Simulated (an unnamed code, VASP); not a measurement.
# TaSeS in two plane-wave programs

One calculation is typed for both programs; each brings its own data sets and cutoff. How far apart do they land?

Method: plane waves, with VASP 6.6.1 beside it; single point at PBEsol, single point at LDA and single point at r2SCAN, in the unnamed code.

### Step 1. Set-up

The cell holds 6 atoms: 2 S, 2 Ta and 2 Se. Its edges and angles: a = 3.433 Å, b = 3.433 Å, c = 24.610 Å, α = 90.0°, β = 90.0°, γ = 120.0°. It derives from TaSeS. As first built, before any earlier steps moved the atoms: kind sheets cut from a layered crystal; sheets 2. Vacuum lies along c.

Coordinates:

```cif
data_structure
_symmetry_space_group_name_H-M 'P 1'
_symmetry_Int_Tables_number 1
_cell_length_a 3.4333
_cell_length_b 3.4333
_cell_length_c 24.6101
_cell_angle_alpha 90.000
_cell_angle_beta 90.000
_cell_angle_gamma 120.000
_cell_volume 251.23
loop_
_atom_site_label
_atom_site_type_symbol
_atom_site_fract_x
_atom_site_fract_y
_atom_site_fract_z
_atom_site_occupancy
S1 S 0.33333 0.66667 0.69525 1
S2 S 0.33333 0.66667 0.43519 1
Ta3 Ta 0.00000 0.00000 0.63416 1
Ta4 Ta 0.00000 0.00000 0.37411 1
Se5 Se 0.66667 0.33333 0.56481 1
Se6 Se 0.66667 0.33333 0.30475 1
```

### Step 2. VASP: single point, PBEsol

With cell and atoms fixed, the geometry can't cause a difference; cores, projectors, grids and the points listed under the comparison can.

Lines of VASP's logs that name or quote its potential files are left out.

INCAR reads:

```
SYSTEM = TaSeS
PREC = Normal
ENCUT = 350
EDIFF = 1E-06
NELM = 120
ISMEAR = 0
SIGMA = 0.05
LREAL = .FALSE.
ALGO = Normal
GGA = PS
NBANDS = 23
LORBIT = 11
LWAVE = .FALSE.
LCHARG = .FALSE.
KPAR = 4
IDIPOL = 3
LDIPOL = .TRUE.
DIPOL = 0.5 0.5 0.501
LVHAR = .TRUE.
LVACPOTAV = .TRUE.
```

POSCAR reads:

```
TaSeS
1.0
    3.4333277680      0.0000000000      0.0000000000
   -1.7166638840      2.9733490670      0.0000000000
    0.0000000000      0.0000000000     24.6100817206
S Ta Se
2 2 2
Direct
    0.3333333330      0.6666666670      0.6952468470
    0.3333333330      0.6666666670      0.4351928550
    0.0000000000      0.0000000000      0.6341606840
    0.0000000000      0.0000000000      0.3741066920
    0.6666666670      0.3333333330      0.5648071450
    0.6666666670      0.3333333330      0.3047531530
```

KPOINTS reads:

```
Automatic mesh
0
Gamma
12 12 1
0 0 0
```

The projector-augmented-wave data sets are S, Ta and Se (PBE family, release 64).

The run is started by

```
$ mpirun -np 4 vasp_std
```

Numbers of over 12 decimals in the logs are rounded to 6 here.

Log:

```text
[banner, memory and clock lines left out]
running    4 mpi-ranks, on    1 nodes
 distrk:  each k-point on    1 cores,    4 groups
 distr:  one band on    1 cores,    1 groups

 POSCAR found type information on POSCAR S TaSe
 POSCAR found :  3 types and       6 ions
|                                                                             |
|               ----> ADVICE to this user running VASP <----                  |
|                                                                             |
|     You enforced a specific xc type in the INCAR file but a different       |
|     [... a line on the potential file left out ...]
|     I HOPE YOU KNOW WHAT YOU ARE DOING!                                     |
|                                                                             |

 LDA part: xc-table for (Slater+PW92), standard interpolation
 POSCAR, INCAR and KPOINTS ok, starting setup
 FFT: planning ... GRIDC
 FFT: planning ... GRID_SOFT
 FFT: planning ... GRID
 WAVECAR not read
 entering main loop
       N       E                     dE             d eps       ncg     rms          rms(c)
DAV:   1     0.183059843254E+03    0.18306E+03   -0.10415E+04   874   0.852E+02
DAV:   2    -0.275538468382E+02   -0.21061E+03   -0.20374E+03  1268   0.188E+02
DAV:   3    -0.494095217052E+02   -0.21856E+02   -0.21497E+02  1126   0.695E+01
DAV:   4    -0.500380942093E+02   -0.62857E+00   -0.62384E+00  1183   0.135E+01
DAV:   5    -0.500586142631E+02   -0.20520E-01   -0.20508E-01  1210   0.232E+00    0.238E+01
DAV:   6    -0.475741763557E+02    0.24844E+01   -0.95324E+00  1056   0.124E+01    0.123E+01
DAV:   7    -0.473079496085E+02    0.26623E+00   -0.29646E+00  1160   0.789E+00    0.345E+00
DAV:   8    -0.488720872205E+02   -0.15641E+01   -0.13973E+01  1385   0.111E+01    0.412E+00
DAV:   9    -0.471719257836E+02    0.17002E+01   -0.33009E+00  1477   0.902E+00    0.855E-01
DAV:  10    -0.471693200589E+02    0.26057E-02   -0.34082E-01  1130   0.240E+00    0.481E-01
DAV:  11    -0.471682240387E+02    0.10960E-02   -0.31562E-02  1140   0.823E-01    0.278E-01
DAV:  12    -0.471677921816E+02    0.43186E-03   -0.34861E-03  1240   0.296E-01    0.165E-01
DAV:  13    -0.471674791202E+02    0.31306E-03   -0.30717E-03  1204   0.209E-01    0.792E-02
DAV:  14    -0.471673619830E+02    0.11714E-03   -0.52888E-04  1205   0.910E-02    0.431E-02
[...]
DAV:  20    -0.471675337472E+02   -0.18652E-04   -0.16754E-06   884   0.528E-03    0.245E-03
DAV:  21    -0.471675551227E+02   -0.21375E-04   -0.40381E-06   988   0.580E-03    0.202E-03
DAV:  22    -0.471675845793E+02   -0.29457E-04   -0.20580E-06   877   0.438E-03    0.145E-03
DAV:  23    -0.471675971338E+02   -0.12554E-04   -0.56662E-07   868   0.227E-03    0.899E-04
DAV:  24    -0.471676058962E+02   -0.87624E-05   -0.41462E-07   861   0.167E-03    0.457E-04
DAV:  25    -0.471676087780E+02   -0.28819E-05   -0.12116E-07   836   0.104E-03    0.301E-04
DAV:  26    -0.471676100614E+02   -0.12834E-05   -0.70887E-08   829   0.736E-04    0.188E-04
DAV:  27    -0.471676105270E+02   -0.46558E-06   -0.33414E-08   822   0.504E-04
|                                                                             |
|           W    W    AA    RRRRR   N    N  II  N    N   GGGG   !!!           |
|           W    W   A  A   R    R  NN   N  II  NN   N  G    G  !!!           |
|           W    W  A    A  R    R  N N  N  II  N N  N  G       !!!           |
|           W WW W  AAAAAA  RRRRR   N  N N  II  N  N N  G  GGG   !            |
|           WW  WW  A    A  R   R   N   NN  II  N   NN  G    G                |
|           W    W  A    A  R    R  N    N  II  N    N   GGGG   !!!           |
|                                                                             |
|     Did not find any points to average over, which means that no vacuum     |
|     field-free region was found. Please increase the size of  your cell     |
|     in the dimension of the dipole correction to obtain accurate            |
|     workfunction values.                                                    |
|                                                                             |

   1 F= -.47167611E+02 E0= -.47166046E+02  d E =-.312972E-02
```

From OUTCAR (step 2):

```text
ion  position               nearest neighbor table
   1  0.333  0.667  0.695-   3 2.49   3 2.49   3 2.49
   2  0.333  0.667  0.435-   4 2.49   4 2.49   4 2.49
   3  0.000  0.000  0.634-   1 2.49   1 2.49   1 2.49   5 2.62   5 2.62   5 2.62
   4  0.000  0.000  0.374-   2 2.49   2 2.49   2 2.49   6 2.62   6 2.62   6 2.62
   5  0.667  0.333  0.565-   3 2.62   3 2.62   3 2.62
   6  0.667  0.333  0.305-   4 2.62   4 2.62   4 2.62

  LATTYP: Found a hexagonal cell.
 ALAT       =     3.4333277680
 C/A-ratio  =     7.1679965863

 Subroutine GETGRP returns: Found  6 space group operations
 (whereof  6 operations were pure point group operations)

The static configuration has the point symmetry C_3v.

 Found     19 irreducible k-points:

   k-points           NKPTS =     19   k-points in BZ     NKDIM =     19   number of bands    NBANDS=     23

   dimension x,y,z NGX =    16 NGY =   16 NGZ =  120
   dimension x,y,z NGXF=    32 NGYF=   32 NGZF=  240

   ENCUT  =  350.0 eV  25.72 Ry    5.07 a.u.   5.24  5.24 37.54*2*pi/ulx,y,z

   NELECT =      34.0000    total number of electrons

 k-points in reciprocal lattice and weights: Automatic mesh
   0.00000000  0.00000000  0.00000000       0.007
   0.08333333  0.00000000  0.00000000       0.042
   0.16666667  0.00000000  0.00000000       0.042
   0.25000000  0.00000000  0.00000000       0.042
   0.33333333  0.00000000  0.00000000       0.042
   0.41666667  0.00000000  0.00000000       0.042
   0.50000000  0.00000000  0.00000000       0.021
   0.08333333  0.08333333  0.00000000       0.042
   0.16666667  0.08333333  0.00000000       0.083
[...]
0.33333333  0.25000000  0.00000000       0.083
   0.33333333  0.33333333  0.00000000       0.014

 dipolmoment           0.000000      0.000000      0.022311 electrons x Angstroem

 average (electrostatic) potential at core
       1 -91.8423       2 -91.9177       3 -42.3169       4 -42.3123       5 -58.3342
       6 -58.3197

 E-fermi :   0.0039

 k-point     1 :       0.0000    0.0000    0.0000
  band No.  band energies     occupation
    ...
     12      -2.0759      2.00000
     13      -0.3044      2.00000
     14      -0.3044      2.00000
     15      -0.2473      2.00000
     16      -0.2473      2.00000
     17       0.1340      0.00023
     18       0.1340      0.00023
     19       0.1432      0.00008
     20       0.1457      0.00006
     21       0.1457      0.00006
    ...

 k-point     2 :       0.0833    0.0000    0.0000
  band No.  band energies     occupation
    ...
     12      -1.9003      2.00000
     13      -1.2274      2.00000
     14      -1.1708      2.00000
     15      -0.7942      2.00000
     16      -0.7432      2.00000
     17       0.0775      0.03740
     18       0.2034      0.00000
     19       0.6144      0.00000
     20       0.6334      0.00000
     21       0.6539      0.00000
    ...

 k-point     3 :       0.1667    0.0000    0.0000
  band No.  band energies     occupation
    ...
     14      -1.6916      2.00000
     15      -1.3193      2.00000
     16      -1.2648      2.00000
     17      -0.1597      2.00000
     18      -0.0536      1.89606
     19       0.9634      0.00000
     20       1.1781      0.00000
     21       1.2116      0.00000
     22       1.3844      0.00000
     23       3.0697      0.00000

  Total       -3.8943440     -3.8943440     -3.5903160      0.0000000      0.0000000      0.0000000
  in kB      -24.8353725    -24.8353725    -22.8964966      0.0000000      0.0000000      0.0000000
  external PRESSURE =     -24.1890805 kB  Pullay stress =       0.0000000 kB

  energy-cutoff  :      350.00
  volume of cell :      251.23
      direct lattice vectors                 reciprocal lattice vectors
     3.433327768  0.000000000  0.000000000     0.291262608  0.168160545  0.000000000
    -1.716663884  2.973349067  0.000000000     0.000000000  0.336321090  0.000000000
     0.000000000  0.000000000 24.610081721     0.000000000  0.000000000  0.040633754

 POSITION                                       TOTAL-FORCE (eV/Angst)
 -----------------------------------------------------------------------------------
     -0.00000      1.98223     17.11008         0.000000      0.000000     -0.505761
     -0.00000      1.98223     10.71013         0.000000     -0.000000     -0.459105
      0.00000      0.00000     15.60675        -0.000000      0.000000     -0.037744
      0.00000      0.00000      9.20680         0.000000      0.000000      0.001470
      1.71666      0.99112     13.89995        -0.000000      0.000000      0.489767
      1.71666      0.99112      7.50000        -0.000000      0.000000      0.511373
 -----------------------------------------------------------------------------------
    total drift:                               -0.000007     -0.000029     -0.000086

  FREE ENERGIE OF THE ION-ELECTRON SYSTEM (eV)
  ---------------------------------------------------
  free  energy   TOTEN  =       -47.1676105270 eV

  energy  without entropy=      -47.1644808077  energy(sigma->0) =      -47.16604567

 vacuum level on the upper side and lower side of the slab         5.113         4.718

 total charge
# of ion       s       p       d       tot
------------------------------------------
    1        1.347   2.344   0.000   3.691
    2        1.346   2.342   0.000   3.688
    3        0.552   0.758   3.211   4.521
    4        0.551   0.755   3.218   4.524
    5        1.477   2.330   0.053   3.860
    6        1.475   2.340   0.051   3.867
--------------------------------------------------
tot          6.748  10.869   6.533  24.150

[... 3 further parts left out ...]
```

### Step 3. The unnamed code: single point, PBEsol

The unnamed code runs on its default PAW (the set named soft_2) files.

The same cell, functional, mesh and smearing now go to the unnamed code, which takes its cutoff from its data sets.

input.yaml reads:

```yaml
crystal:
  lattice:
    - [3.433327768, 0.0, 0.0]
    - [-1.716663884, 2.973349067, 0.0]
    - [0.0, 0.0, 24.6100817206]
  atoms:
    - { symbol: S, position: [0.333333333, 0.666666667, 0.695246847] }
    - { symbol: S, position: [0.333333333, 0.666666667, 0.435192855] }
    - { symbol: Ta, position: [0.0, 0.0, 0.634160684] }
    - { symbol: Ta, position: [0.0, 0.0, 0.374106692] }
    - { symbol: Se, position: [0.666666667, 0.333333333, 0.564807145] }
    - { symbol: Se, position: [0.666666667, 0.333333333, 0.304753153] }
hamiltonian:
  xc: pbesol
  pseudopotentials: { kind: paw }
kpoints:
  mp_grid: { grid: [12, 12, 1] }
scf:
  occupations: { method: gaussian, width: 0.05 }
  n_extra_bands: 5
efield:
  axis: 3
  dipole_correction: true
  ramp_width: 0.04
output:
  forces: true
  eigenvalues: true
```

The run is started by

```
$ dft run input.yaml --threads 4 --pin off --max-ram 9216MiB --backend cpu --events-out ev --progress --plain --runs-dir out
```

Log:

```text
scf.n_extra_bands = 5 over 35 filled bands (N_el = 70.0): the run solves 40 bands
Engine: dft, x86_64-unknown-linux-gnu
Pseudopotentials: kind: paw
Pseudopotential: S, paw, valence charge 6, recommended cutoff 420 eV (normal), S.paw
Pseudopotential: Ta, paw, valence charge 13, recommended cutoff 420 eV (normal), Ta.paw
Pseudopotential: Se, paw, valence charge 16, recommended cutoff 420 eV (normal), Se.paw
Functional definition: PBEsol
  exchange = pbesol_x
  correlation = pbesol_c
Crystal: 6 atoms, lattice volume = 251.232 Å³
Basis set: ecut = 420 eV, 4871 PW (Γ), exchange–correlation on 48×48×360 points (8 copies of the dense FFT grid, shifted against one another)
Bands: 40, of which v1, the nominal top of the filled ones, is band 35 counted from 1 (34 counted from 0)
Symmetry: 6 space group operations
Space group: P3m1 (ITA 156), of the structure as read, at distance tolerance 6.3e-5 Å
k-points: 19 of 144 (time reversal used)
Non-local potential: S, projectors of the file, l = 0: 2, l = 1: 2, l = 2: 2
Non-local potential: Ta, projectors of the file, l = 0: 3, l = 1: 2, l = 2: 2, l = 3: 1
Non-local potential: Se, projectors of the file, l = 0: 2, l = 1: 2, l = 2: 3, l = 3: 1
PAW form: soft (Blöchl's): semilocal exchange-correlation on the pseudo side does not see the compensation charge
PAW frozen core: S, regenerated for the run's functional, and the local potential with it (the file was generated under x = pbe(κ = 0.804, μ = 0.219515), c = pbe(β = 0.066725))
PAW frozen core: Ta, regenerated for the run's functional, and the local potential with it (the file was generated under x = pbe(κ = 0.804, μ = 0.219515), c = pbe(β = 0.066725))
PAW frozen core: Se, regenerated for the run's functional, and the local potential with it (the file was generated under x = pbe(κ = 0.804, μ = 0.219515), c = pbe(β = 0.066725))
PAW one-centre angular grid: S, 110 points (default); XC on 64 Gauss nodes
PAW one-centre angular grid: Ta, 590 points (default); XC on 64 Gauss nodes
PAW one-centre angular grid: Se, 590 points (default); XC on 64 Gauss nodes
Initial density: superposition of atomic densities (neutral atoms: chi_scale 0, normalization atom), corrected by the library's trained network
Initial wavefunctions: pseudopotential atomic-orbital guess
Functional: x = pbesol(κ = 0.804, μ = 0.123457), c = pbesol(β = 0.046)
SCF iter   1: F=—  HF=-32236.817161 eV  |F-HF|=—  |Δ(HF+E_count)|=         —  Δρ=5.33e-3  dr2=1.61e0  ethr=1.77e-3  p=-0.058 e·Å  D=-4.14e-2 V/Å  ΔV_dip=1.02 eV  dr2_dipole=8.97e-1  V_vac-E_F(+/−)=5.74/4.72 eV  ⟨swp⟩=7.8  Hψ=3067  notcnv=0
efield: sawtooth ramp at fractional position 0.9800 (placed from the atoms, in the widest stretch of the axis that holds none; the zero of the levels goes with the place), width 0.0400; the density the first Hamiltonian is built on has a dipole p = -0.058 e·Å; the dipole correction subtracts the counter field D = -4.14e-2 V/Å, which shifts the + side's vacuum level by +1.02 eV against the − side's; the planar-averaged density in the ramp window peaks in size at 5.2e-5 e/Å³
preconditioner: auto → LDOS  [metal: Δε(μ)=0.004 eV  Ē_g=7.234 eV  σ=0.050 eV  W_gap=0.04  n_scr=46 (ndim 8)  ℏωp=13.7 eV  f_vac=0.484  D(μ)=4.89/eV (n_scr^D=14)  β→1.0]
SCF iter   2: F=—  HF=-32236.778416 eV  |F-HF|=—  |Δ(HF+E_count)|=   3.87e-2  Δρ=2.19e-3  dr2=2.74e-1  ethr=1.77e-3  p=-0.032 e·Å  D=-2.34e-2 V/Å  ΔV_dip=0.58 eV  dr2_dipole=1.42e-1  V_vac-E_F(+/−)=5.24/4.66 eV  ⟨swp⟩=1.0  Hψ=912  notcnv=0
SCF iter   3: F=—  HF=-32236.772975 eV  |F-HF|=—  |Δ(HF+E_count)|=   5.44e-3  Δρ=1.17e-3  dr2=6.50e-3  ethr=3.91e-4  p=-0.023 e·Å  D=-1.67e-2 V/Å  ΔV_dip=0.41 eV  dr2_dipole=1.17e-3  V_vac-E_F(+/−)=5.10/4.69 eV  ⟨swp⟩=1.7  Hψ=820  notcnv=0  defer=5
SCF iter   4: F=—  HF=-32236.770693 eV  |F-HF|=—  |Δ(HF+E_count)|=   2.28e-3  Δρ=2.37e-4  dr2=1.60e-4  ethr=9.28e-6  p=-0.023 e·Å  D=-1.65e-2 V/Å  ΔV_dip=0.41 eV  dr2_dipole=6.87e-7  V_vac-E_F(+/−)=5.11/4.70 eV  ⟨swp⟩=2.6  Hψ=1425  notcnv=0  defer=8
SCF iter   5: F=—  HF=-32236.770658 eV  |F-HF|=—  |Δ(HF+E_count)|=   3.44e-5  Δρ=5.84e-5  dr2=9.38e-6  ethr=2.29e-7  p=-0.023 e·Å  D=-1.65e-2 V/Å  ΔV_dip=0.41 eV  dr2_dipole=9.40e-7  V_vac-E_F(+/−)=5.11/4.70 eV  ⟨swp⟩=2.6  Hψ=1433  notcnv=0  defer=8
SCF iter   6: F=—  HF=-32236.770543 eV  |F-HF|=—  |Δ(HF+E_count)|=   1.15e-4  Δρ=1.43e-5  dr2=9.87e-7  ethr=1.34e-8  p=-0.023 e·Å  D=-1.66e-2 V/Å  ΔV_dip=0.41 eV  dr2_dipole=3.61e-7  V_vac-E_F(+/−)=5.11/4.70 eV  ⟨swp⟩=2.6  Hψ=1414  notcnv=0  defer=8
SCF iter   7: F=-32236.770544 eV  HF=-32236.770544 eV  |F-HF|=4.08e-8  |Δ(HF+E_count)|=   5.95e-7  Δρ=4.41e-6  dr2=7.08e-8  ethr=1.43e-10  p=-0.023 e·Å  D=-1.66e-2 V/Å  ΔV_dip=0.41 eV  dr2_dipole=1.05e-8  V_vac-E_F(+/−)=5.11/4.70 eV  ⟨swp⟩=7.9  Hψ=3963  notcnv=0
SCF 1 converged in 7 iterations: F = -32236.770544 eV  dr2 = 7.08e-8
  greatest PAW one-centre occupation: 1.000 electrons in one spin orbital (limit 2), on the Se atom at site 4 (counted from 0), in its partial waves of l = 2
SCF converged after 7 iterations
Free energy (F): -32236.770544 eV
Harris-Foulkes:  -32236.770544 eV  (|F-HF|=4.08e-8)
Internal energy: -32236.767333 eV  (E = F + TS)
E sigma→0 (E₀):  -32236.768938 eV
Entropy (-TS):   -0.003211 eV (-0.535 meV/atom)
Fermi energy:    2.968542 eV
Dipole field:    D = -0.016463 V/Å  (p = -0.022857 e·Å, saw-weighted, corrected)
Work function:   Φ+ = 5.1089 eV   Φ− = 4.7038 eV
Levels:          The Fermi level and band energies are counted from a zero that moves with the ramp; work functions are not
--- Per-component energies (eV) ---
  E_band       = -1644.771302
  E_kinetic    = 1178.859902
  E_local      = -54957.302897  (includes V_loc(G=0)·N_el)
  E_nonlocal   = -1094.846515
  E_hartree    = 26905.214101
  E_xc         = -831.848588
  E_vxc        = -777.123998  (∫ρ·V_xc dr)
  E_paw        = -21448.526801  (= ΣΔE_a)
  E_vpaw       = 195.698911  (= ΣTr[D̂ρ^β])
  E_aug_tail   = -0.000864  (compensation charges beyond the density's cutoff)
  E_efield     = 0.000188  (sawtooth field / dipole correction)
  E_vefield    = -0.484552  (∫n·V_field dr)
  E_ewald      = 18009.116049
  E_core_change = 2.568092  (= ΣΔE_core)
  E_smearing   = -0.003211  (= −TS)
  E_closure    = -0.000000  (closes the sum)
  Σ components = -32236.770544   (vs F -32236.770544, Δ=0.00e0)
--- Forces (eV/Å), atoms counted from 1 ---
  atom   1  S      0.00000000     0.00000000    -0.49257592
  atom   2  S      0.00000000     0.00000000    -0.44611272
  atom   3  Ta     0.00000000    -0.00000000    -0.04080703
  atom   4  Ta     0.00000000    -0.00000000    -0.00120786
  atom   5  Se     0.00000000     0.00000000     0.47913976
  atom   6  Se     0.00000000     0.00000000     0.50151300
  max |Σ_I F_I| component: 5.08e-5 eV/Å
--- Band table (eV; the first three rows and the last of 19) ---
  k-point 0: bands = [... 31 lower, 2.6411, 2.6979, 2.6979, 3.1063, 3.1063, 3.1112, 3.1179, 3.1179, ... 1 higher]
  k-point 1: bands = [... 31 lower, 1.7818, 2.1595, 2.2108, 3.0469, 3.1729, 3.5770, 3.5989, 3.6190, ... 1 higher]
  k-point 2: bands = [... 31 lower, 1.2586, 1.6357, 1.6904, 2.8087, 2.9145, 3.9269, 4.1467, 4.1796, ... 1 higher]
  k-point 18: bands = [... 31 lower, -0.4593, -0.4151, -0.3350, 4.2774, 4.2894, 4.3023, 4.3158, 4.5385, ... 1 higher]
```

It took 3 s on 4 threads of Intel Xeon Platinum 8375C at 2.90GHz (Ice Lake), shared host; peak memory 0.67 GiB.

The column dr2 measures how far the density is from self-consistency, as an energy; F and HF (Harris–Foulkes) agree once it is small.

### Step 4. Side by side

Known differences besides the PAW data sets themselves: the data sets hold 70 valence electrons in the unnamed code (default PAW (the set named soft_2) files) and 34 in VASP; the cutoff is 420 eV in the unnamed code and 350 eV in VASP (PREC = Normal); the unnamed code makes its cores anew for this functional, VASP keeps those of its PBE data sets; VASP leaves aspherical gradient terms in its spheres out (LASPH is not set), the unnamed code keeps them. Total energies have different zeros and are not compared.

Compared:

```
                                   quantity  unnamed  VASP  difference
 work function, lower of the two faces (eV)    4.70  4.71       -0.01
work function, higher of the two faces (eV)    5.11  5.11        0.00
```

Forces (eV/Å; atoms numbered as in POSCAR):

```
atom       unnamed x, y, z          VASP x, y, z
  S1  0.000, 0.000, -0.493  0.000, 0.000, -0.506
  S2  0.000, 0.000, -0.446  0.000, 0.000, -0.459
 Ta3  0.000, 0.000, -0.041  0.000, 0.000, -0.038
 Ta4  0.000, 0.000, -0.001   0.000, 0.000, 0.001
 Se5   0.000, 0.000, 0.479   0.000, 0.000, 0.490
 Se6   0.000, 0.000, 0.502   0.000, 0.000, 0.511
```

The forces differ by 5.6 meV/Å r.m.s., which is 2.4 % of the r.m.s. force of 0.23 eV/Å (both taken over all components).

(Continued in part 2 of 2.)

[Lines on the potential files, build, host, timing and source positions are cut from VASP's logs without a mark.]

[Logs are printed without paths, hosts, clocks, repeated set-up lines and the standing remarks that a program may print on its own settings, such as how far it seeks lower states.]

[Hosts, paths, dates, database ids (printed as entryN), source tags and the programs' standing remarks are cut or masked in the printed files.]
